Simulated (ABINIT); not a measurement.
Write the native input for ABINIT 10.8.3 (patched build) that does the following.

* Task: single point
* Functional: PBE
* Potentials or basis: JTH PAW PBE v2.0
* Cutoff: 816 eV
* k mesh: 9 × 9 × 9
* Occupations: fermi-dirac, width 0.05 eV
* Spin: collinear spin, ferromagnetic start
* Starting moments: [0.0, 1.0] μB
* Fine-grid cutoff: 1414.99 eV
* Exchange and correlation inside the PAW spheres: full angular mesh (pawxcdev 0, this build's default; the released program takes 1)

Crystal: ZnNi.

```
Zn Ni
1.0
     2.90830    0.00000    0.00000
     0.00000    2.90830    0.00000
     0.00000    0.00000    2.90830
Zn Ni
1 1
Direct
  0.50000 0.50000 0.50000
  0.00000 0.00000 0.00000
```

The input as run:

run.abi

```
# Pseudopotentials
pp_dirpath "./"
pseudos "Zn.GGA_PBE-JTH.xml, Ni.GGA_PBE-JTH.xml"

# Structure
acell 2.9083 2.9083 2.9083 Angstrom
rprim
     1.0000000000     0.0000000000     0.0000000000
     0.0000000000     1.0000000000     0.0000000000
     0.0000000000     0.0000000000     1.0000000000
ntypat 2
znucl 30 28
natom 2
typat 1 2
xred
     0.5000000000     0.5000000000     0.5000000000
     0.0000000000     0.0000000000     0.0000000000

# Plane-wave basis
ecut 30.0
pawecutdg 52.0

# k points
kptopt 1
ngkpt 9 9 9
nshiftk 1
shiftk 0.0 0.0 0.0

# Exchange and correlation
ixc 11

# Bands and occupations
nband 20
occopt 3
tsmear 0.00183747

# Spin
nsppol 2
spinat
     0.0000000000     0.0000000000     0.0000000000
     0.0000000000     0.0000000000     1.0000000000

# SCF cycle
nstep 100
tolvrs 1.0e-9

# Output
iomode 3
prtwf 0
prteig 0
prtebands 0
prtden 1
prtvha 1
prtvclmb 1
prtpot 1
```

Potentials or basis: JTH PAW PBE v2.0.

Command:

```sh
$ abinit run.abi > log 2>&1
```

It gave:

- Band gap on the k mesh: none (metal or under the smearing width)
- Net moment: 0.07 μB per cell
- Site moments: Zn -0.00; Ni +0.07 μB
- Valence electrons inside the program's atomic spheres: Zn 10.88; Ni 15.87

Caveat: small starting moments can end in a higher magnetic state in this program.

It took 2.9 min on 1 thread of Arm Neoverse V1, with other jobs on the host, peak memory 0.16 GiB.
